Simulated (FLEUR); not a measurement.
# BaBrF (P4/nmm) in FLEUR: notebook

One crystal, BaBrF, is run at these levels: PBEsol; tasks: single point.

All numbers are computed with FLEUR MaX-R8.1 (later development tree); they aren't measurements. Logs are shortened: lines on timing, memory, paths and dates and some standing lists are left out, and cuts for length are marked.

## 1. Starting point

Symmetry: P4/nmm, No. 129, tetragonal system. The conventional cell has a = 4.508 Å, b = 4.508 Å, c = 7.441 Å, α = 90.00°, β = 90.00°, γ = 90.00°. Around Ba (site symmetry 4mm) lie 4 F at 2.67 Å. Br (site symmetry 4mm) has 5 Ba at 3.40 to 3.41 Å and 4 F at 3.45 Å and 4 Br at 3.89 Å as nearest neighbours. F (site symmetry -4m2) is surrounded by 4 Ba at 2.67 Å.

## 2. Single point, PBEsol

The input, inp.xml:

```xml
<?xml version="1.0" encoding="UTF-8" standalone="no"?>
<fleurInput fleurInputVersion="0.39">
   <comment>
      BaBrF                                                                                               
   </comment>
   <calculationSetup>
      <cutoffs Kmax="4.1" Gmax="12.7" GmaxXC="12.7" numbands="0"/>
      <scfLoop itmax="60" minDistance="0.00001" maxIterBroyd="15" imix="Anderson" alpha="0.05" precondParam="0.0" spinf="2.0" sdNocoIR="T"/>
      <coreElectrons ctail="T" frcor="F" kcrel="0" coretail_lmax="0"/>
      <xcFunctional name="PBEs" relativisticCorrections="F"/>
      <magnetism jspins="1"/>
      <soc l_soc="F" theta="0.0" phi="0.0" spav="F"/>
      <expertModes spex="0" secvar="F"/>
      <geometryOptimization l_f="T" forcealpha="1.0" forcemix="BFGS" epsdisp="0.0005" epsforce="0.0002"/>
      <ldaU l_linMix="F" mixParam="0.05" spinf="1.0"/>
   </calculationSetup>
   <cell>
      <bzIntegration valenceElectrons="88.0" mode="hist" fermiSmearingEnergy="0.00183747">
         <kPointListSelection listName="default-1"/>
         <!-- k-points included here -->
         <xi:include xmlns:xi="http://www.w3.org/2001/XInclude" href="kpts.xml"> </xi:include>
      </bzIntegration>
      <!-- symmetry operations included here -->
      <xi:include xmlns:xi="http://www.w3.org/2001/XInclude" href="sym.xml"> </xi:include>
      <bulkLattice scale="1.0">
         <bravaisMatrix>
            <row-1>    8.5188853696968003     0.0000000000000000     0.0000000000000000</row-1>
            <row-2>    0.0000000000000000     8.5188853696968003     0.0000000000000000</row-2>
            <row-3>    0.0000000000000000     0.0000000000000000    14.0614520931485991</row-3>
         </bravaisMatrix>
      </bulkLattice>
   </cell>
   <atomSpecies>
      <species name="Barium (Ba)" element="Ba" atomicNumber="56">
         <mtSphere radius="2.52" gridPoints="849" logIncrement="0.015"/>
[... 33 lines left out ...]
            <coreConfig>(1s1/2)</coreConfig>
            <valenceConfig>(2s1/2) (2p1/2) (2p3/2)</valenceConfig>
            <stateOccupation state="(2p1/2)" spinUp="0.833333" spinDown="0.833333"/>
            <stateOccupation state="(2p3/2)" spinUp="1.666667" spinDown="1.666667"/>
         </electronConfig>
         <energyParameters s="2" p="2" d="3" f="4"/>
         <lo type="SCLO" l="0" n="2" eDeriv="2"/>
         <lo type="SCLO" l="1" n="2" eDeriv="2"/>
         <lo type="SCLO" l="2" n="3" eDeriv="2"/>
      </species>
   </atomSpecies>
   <atomGroups>
      <atomGroup species="Barium (Ba)">
         <relPos label="                   1">-1.000/4.000 1.000/4.000 -.1911000000</relPos>
         <relPos label="                   2">1.000/4.000 -1.000/4.000 .1911000000</relPos>
         <force calculate="T" relaxXYZ="TTT"/>
      </atomGroup>
      <atomGroup species="Bromine (Br)">
         <relPos label="                   3">-1.000/4.000 1.000/4.000 .3503000000</relPos>
         <relPos label="                   4">1.000/4.000 -1.000/4.000 -.3503000000</relPos>
         <force calculate="T" relaxXYZ="TTT"/>
      </atomGroup>
      <atomGroup species="Fluorine (F)">
         <relPos label="                   5">1.000/4.000 1.000/4.000 .0000000000</relPos>
         <relPos label="                   6">-1.000/4.000 -1.000/4.000 .0000000000</relPos>
         <force calculate="T" relaxXYZ="TTT"/>
      </atomGroup>
   </atomGroups>
   <output dos="F" band="F" slice="F">
      <checks vchk="F" cdinf="F"/>
      <bandDOS minEnergy="-.5*Htr" maxEnergy="0.5*Htr" sigma="0.015" storeEVData="T"/>
      <vacuumDOS vacdos="F" integ="F" star="F" nstars="0" locx1="0.0" locy1="0.0" locx2="0.0" locy2="0.0" nstm="0" tworkf="0.0"/>
      <unfoldingBand unfoldBand="F" supercellX="1" supercellY="1" supercellZ="1"/>
      <plotting iplot="0" polar="F">
         <plot TwoD="T" vec1="  1.0  0.0  0.0" vec2="  0.0  1.0  0.0" vec3="  0.0  0.0  1.0" zero="  0.0  0.0  0.0" file="plot"/>
      </plotting>
      <chargeDensitySlicing numkpt="0" minEigenval="0.0" maxEigenval="0.0" nnne="0" pallst="F"/>
      <specialOutput eonly="F"/>
      <moessbauerParams electricFieldGradient="T" isomerShift="T" coreHyperfine="T" valenceHyperfine="T"/>
      <magneticCircularDichroism mcd="F" energyLo="-10.0" energyUp="0.0"/>
   </output>
  <!-- We include the file relax.xml here to enable relaxations (see documentation) -->
  <xi:include xmlns:xi="http://www.w3.org/2001/XInclude" href="relax.xml"> <xi:fallback/> </xi:include>
</fleurInput>
```

The input, crystal.txt:

```
BaBrF
&input cartesian=F /
4.5080000000  0.0000000000  0.0000000000
0.0000000000  4.5080000000  0.0000000000
0.0000000000  0.0000000000  7.4410000000
1.8897261246
1.0 1.0 1.0

6
56 0.0000000000  0.5000000000  0.8089000000
56 0.5000000000  0.0000000000  0.1911000000
35 0.0000000000  0.5000000000  0.3503000000
35 0.5000000000  0.0000000000  0.6497000000
9 0.5000000000  0.5000000000  0.0000000000
9 0.0000000000  0.0000000000  0.0000000000

&kpt div1=6 div2=6 div3=4 gamma=T /
```

Potentials or basis: all-electron, FLAPW.

On the command line:

```bash
$ inpgen -f crystal.txt -profile fastHighL
$ # inp.xml edited to the form shown
$ mpirun -n 4 fleur_MPI -pe_per_kpt 1
```

The log of the run:

```text
Welcome to FLEUR        (www.flapw.de)
      MaX-Release 8.1          (www.max-centre.eu)

 ========== k-point set info ==========
 Selected k-point list: default-1
 k-point list type: mesh
 6 x 6 x 4
 Number of k points: 30

 ------------Calculation Setup---------------------------
 Number of MPI-tasks      :            4
 Number of PE/node        :            4
 Number of OMP-threads    :            1
 Using exactly            1  PE per kpt
 Using exactly            1  PE per kpt
 Using exactly            1  PE per kpt
 Using exactly            1  PE per kpt
 k-points in parallel     :            4
 pe's per k-point         :            1
 No of k-point loops      :            7
 Info/Warning             : your k-point parallelism is not fully load-balanced
 Eigenvalue solver        :       lapack
 Number of basis functions:         1455
 Approximate size of matrices (H+S) per k-point:         0.032 GB
 --------------------------------------------------------
 Iteration:     1   Distance:       9.44195752 me/bohr^3
 Iteration:     2   Distance:       8.01453714 me/bohr^3
 Iteration:     3   Distance:       3.05463253 me/bohr^3
 Iteration:     4   Distance:       4.29334315 me/bohr^3
 Iteration:     5   Distance:       0.66471628 me/bohr^3
 Iteration:     6   Distance:       0.45929824 me/bohr^3
 Iteration:     7   Distance:       0.30726820 me/bohr^3
 Iteration:     8   Distance:       0.07113773 me/bohr^3
 Iteration:     9   Distance:       0.08379757 me/bohr^3
 Iteration:    10   Distance:       0.03733685 me/bohr^3
 Iteration:    11   Distance:       0.00888326 me/bohr^3
 Iteration:    12   Distance:       0.00388342 me/bohr^3
 Iteration:    13   Distance:       0.00086739 me/bohr^3
 Iteration:    14   Distance:       0.00081742 me/bohr^3
 Iteration:    15   Distance:       0.00038426 me/bohr^3
 Iteration:    16   Distance:       0.00032354 me/bohr^3
 Iteration:    17   Distance:       0.00011819 me/bohr^3
 Iteration:    18   Distance:       0.00003788 me/bohr^3
 Iteration:    19   Distance:       0.00001693 me/bohr^3
 Iteration:    20   Distance:       0.00000439 me/bohr^3

 Reset of history

 ********************************************************************
 Run finished successfully
 Stop message:
   Structural relaxation: new displacements generated
 ********************************************************************
```

Run time: 4.1 min. Hardware: 4 MPI ranks of Arm Neoverse V1, shared host.

What came out:

```
Free energy                                           : -589995.6844 eV
Largest force                                         : 0.065 eV/Å
Band gap on the k mesh                                : 4.72 eV, direct
Valence electrons inside the program's atomic spheres : Ba 17.07; Br 16.15; F 7.08 (radii Ba 2.52, Br 2.66, F 2.05 bohr)
```

Forces on the atoms (eV/Å):
```
Ba   0.000  0.000  0.065
Ba   0.000  0.000 -0.065
Br   0.000  0.000  0.003
Br   0.000  0.000 -0.003
F    0.000  0.000  0.000
F    0.000  0.000  0.000
```

Core levels (eV from the Fermi level):
```csv
atom,levels
1 Ba,"1s1/2 -37204.0, 2s1/2 -5871.2, 2p1/2 -5530.6, 2p3/2 -5149.1, 3s1/2 -1232.2, 3p1/2 -1089.2, 3p3/2 -1015.5, 4s1/2 -234.5, 3d3/2 -764.5, 3d5/2 -748.8, 4p1/2 -182.5, 4p3/2 -167.1"
2 Ba,"1s1/2 -37204.0, 2s1/2 -5871.2, 2p1/2 -5530.6, 2p3/2 -5149.1, 3s1/2 -1232.2, 3p1/2 -1089.2, 3p3/2 -1015.5, 4s1/2 -234.5, 3d3/2 -764.5, 3d5/2 -748.8, 4p1/2 -182.5, 4p3/2 -167.1"
3 Br,"1s1/2 -13295.2, 2s1/2 -1722.8, 2p1/2 -1551.0, 2p3/2 -1503.5, 3s1/2 -229.3, 3p1/2 -169.6, 3p3/2 -162.8"
4 Br,"1s1/2 -13295.2, 2s1/2 -1722.8, 2p1/2 -1551.0, 2p3/2 -1503.5, 3s1/2 -229.3, 3p1/2 -169.6, 3p3/2 -162.8"
5 F,1s1/2 -650.6
6 F,1s1/2 -650.6
```

Caveat: spin-orbit coupling is left out, which moves the levels of the heavy elements. A k mesh can miss the band edges.

## 3. Single point, PBEsol (atoms moved at random, drawn with an rms of 0.05 Å)

Changes to inp.xml since step 2:

```diff
@@ -34,3 +34,3 @@
       <species name="Barium (Ba)" element="Ba" atomicNumber="56">
-         <mtSphere radius="2.52" gridPoints="849" logIncrement="0.015"/>
+         <mtSphere radius="2.52" gridPoints="833" logIncrement="0.016"/>
          <atomicCutoffs lmax="10" lnonsphr="10"/>
@@ -65,3 +65,3 @@
       <species name="Fluorine (F)" element="F" atomicNumber="9">
-         <mtSphere radius="2.05" gridPoints="691" logIncrement="0.016"/>
+         <mtSphere radius="2.05" gridPoints="675" logIncrement="0.016"/>
          <atomicCutoffs lmax="8" lnonsphr="8"/>
@@ -81,4 +81,7 @@
       <atomGroup species="Barium (Ba)">
-         <relPos label="                   1">-1.000/4.000 1.000/4.000 -.1911000000</relPos>
-         <relPos label="                   2">1.000/4.000 -1.000/4.000 .1911000000</relPos>
+         <relPos label="                   1">-.0059200000 -.4986530000 -.1933720000</relPos>
+         <force calculate="T" relaxXYZ="TTT"/>
+      </atomGroup>
+      <atomGroup species="Barium (Ba)">
+         <relPos label="                   2">.4888380000 .0048700000 .1892850000</relPos>
          <force calculate="T" relaxXYZ="TTT"/>
@@ -86,4 +89,7 @@
       <atomGroup species="Bromine (Br)">
-         <relPos label="                   3">-1.000/4.000 1.000/4.000 .3503000000</relPos>
-         <relPos label="                   4">1.000/4.000 -1.000/4.000 -.3503000000</relPos>
+         <relPos label="                   3">.0006890000 -.4886320000 .3524950000</relPos>
+         <force calculate="T" relaxXYZ="TTT"/>
+      </atomGroup>
+      <atomGroup species="Bromine (Br)">
+         <relPos label="                   4">.4946060000 -.0052000000 -.3525950000</relPos>
          <force calculate="T" relaxXYZ="TTT"/>
@@ -91,4 +97,7 @@
       <atomGroup species="Fluorine (F)">
-         <relPos label="                   5">1.000/4.000 1.000/4.000 .0000000000</relPos>
-         <relPos label="                   6">-1.000/4.000 -1.000/4.000 .0000000000</relPos>
+         <relPos label="                   5">.4834880000 .4994100000 .0080710000</relPos>
+         <force calculate="T" relaxXYZ="TTT"/>
+      </atomGroup>
+      <atomGroup species="Fluorine (F)">
+         <relPos label="                   6">.0055040000 .0004850000 -.0041930000</relPos>
          <force calculate="T" relaxXYZ="TTT"/>
```

The input, crystal.txt:

```
BaBrF
&input cartesian=F /
4.5080000000  0.0000000000  0.0000000000
0.0000000000  4.5080000000  0.0000000000
0.0000000000  0.0000000000  7.4410000000
1.8897261246
1.0 1.0 1.0

6
56 -0.0059200000  0.5013470000  0.8066280000
56 0.4888380000  0.0048700000  0.1892850000
35 0.0006890000  0.5113680000  0.3524950000
35 0.4946060000  -0.0052000000  0.6474050000
9 0.4834880000  0.4994100000  0.0080710000
9 0.0055040000  0.0004850000  -0.0041930000

&kpt div1=6 div2=6 div3=4 gamma=T /
```

Potentials or basis: all-electron, FLAPW.

On the command line:

```bash
$ inpgen -f crystal.txt -profile fastHighL
$ # inp.xml edited to the form shown
$ mpirun -n 4 fleur_MPI -pe_per_kpt 1
```

The log of the run:

```text
Welcome to FLEUR        (www.flapw.de)
      MaX-Release 8.1          (www.max-centre.eu)

 ========== k-point set info ==========
 Selected k-point list: default-1
 k-point list type: mesh
 6 x 6 x 4
 Number of k points: 76

 ------------Calculation Setup---------------------------
 Number of MPI-tasks      :            4
 Number of PE/node        :            4
 Number of OMP-threads    :            1
 Using exactly            1  PE per kpt
 Using exactly            1  PE per kpt
 Using exactly            1  PE per kpt
 k-points in parallel     :            4
 pe's per k-point         :            1
 No of k-point loops      :           19
 Eigenvalue solver        :       lapack
 Using exactly            1  PE per kpt
 Number of basis functions:         1455
 Approximate size of matrices (H+S) per k-point:         0.063 GB
 --------------------------------------------------------
 Iteration:     1   Distance:       9.46666942 me/bohr^3
 Iteration:     2   Distance:       8.03810394 me/bohr^3
 Iteration:     3   Distance:       3.06160020 me/bohr^3
 Iteration:     4   Distance:       4.30466086 me/bohr^3
 Iteration:     5   Distance:       0.66504476 me/bohr^3
 Iteration:     6   Distance:       0.41966890 me/bohr^3
 Iteration:     7   Distance:       0.28463955 me/bohr^3
 Iteration:     8   Distance:       0.06895666 me/bohr^3
 Iteration:     9   Distance:       0.07915912 me/bohr^3
 Iteration:    10   Distance:       0.03675988 me/bohr^3
 Iteration:    11   Distance:       0.00648943 me/bohr^3
 Iteration:    12   Distance:       0.00366071 me/bohr^3
 Iteration:    13   Distance:       0.00101585 me/bohr^3
 Iteration:    14   Distance:       0.00047582 me/bohr^3
 Iteration:    15   Distance:       0.00049084 me/bohr^3
 Iteration:    16   Distance:       0.00041925 me/bohr^3
 Iteration:    17   Distance:       0.00017205 me/bohr^3
 Iteration:    18   Distance:       0.00006239 me/bohr^3
 Iteration:    19   Distance:       0.00002388 me/bohr^3
 Iteration:    20   Distance:       0.00000693 me/bohr^3

 Reset of history

 ********************************************************************
 Run finished successfully
 Stop message:
   Structural relaxation: new displacements generated
 ********************************************************************
```

out.xml (last iteration):

```text
<iteration numberForCurrentRun="   21" overallNumber="   21">
         <energyParameters units="Htr">
            <atomicEP atomType="1" spin="1" branch="6s" branchLowest="-0.52" branchHighest="3.69" value="0.1121221752"/>
            <atomicEP atomType="1" spin="1" branch="5p" branchLowest="-6.17" branchHighest="0.23" value="-0.2437899752"/>
[... 290 lines left out ...]
            <forceTotal atomType="4" x="4.213492" y="-0.044298" z="-4.957998" F_x="0.00040378" F_y="0.00142487" F_z="0.00122248"/>
            <forceTotal atomType="5" x="4.118779" y="4.254417" z="0.113490" F_x="0.00271789" F_y="0.00092140" F_z="-0.00419295"/>
            <forceTotal atomType="6" x="0.046888" y="0.004132" z="-0.058960" F_x="-0.00373190" F_y="0.00046105" F_z="0.00015855"/>
         </totalForcesOnRepresentativeAtoms>
      </iteration>
```

Wall time 30 min (4 MPI ranks of Arm Neoverse V1, shared host).

What came out:

```
Free energy                                           : -589995.6603 eV
Largest force                                         : 0.261 eV/Å
Band gap on the k mesh                                : 4.69 eV, direct
Valence electrons inside the program's atomic spheres : Ba 17.06, 17.07; Br 16.15; F 7.08 (radii Ba 2.52, Br 2.66, F 2.05 bohr)
```

Forces in eV/Å, atoms in the order of the input:
```
Ba  -0.013 -0.029  0.127
Ba   0.135 -0.034  0.037
Br  -0.091 -0.082 -0.019
Br   0.021  0.073  0.063
F    0.140  0.047 -0.216
F   -0.192  0.024  0.008
```

Core levels (eV from the Fermi level):
```tsv
atom	levels
1 Ba	1s1/2 -37204.0, 2s1/2 -5871.3, 2p1/2 -5530.7, 2p3/2 -5149.2, 3s1/2 -1232.3, 3p1/2 -1089.3, 3p3/2 -1015.6, 4s1/2 -234.5, 3d3/2 -764.6, 3d5/2 -748.8, 4p1/2 -182.6, 4p3/2 -167.2
2 Ba	1s1/2 -37203.9, 2s1/2 -5871.2, 2p1/2 -5530.6, 2p3/2 -5149.1, 3s1/2 -1232.2, 3p1/2 -1089.2, 3p3/2 -1015.5, 4s1/2 -234.4, 3d3/2 -764.5, 3d5/2 -748.7, 4p1/2 -182.5, 4p3/2 -167.0
3 Br	1s1/2 -13295.2, 2s1/2 -1722.8, 2p1/2 -1551.0, 2p3/2 -1503.5, 3s1/2 -229.3, 3p1/2 -169.6, 3p3/2 -162.7
4 Br	1s1/2 -13295.3, 2s1/2 -1722.9, 2p1/2 -1551.0, 2p3/2 -1503.6, 3s1/2 -229.4, 3p1/2 -169.7, 3p3/2 -162.8
5 F	1s1/2 -650.7
6 F	1s1/2 -650.7
```

Caveat: spin-orbit coupling is left out, which moves the levels of the heavy elements. A k mesh can miss the band edges.
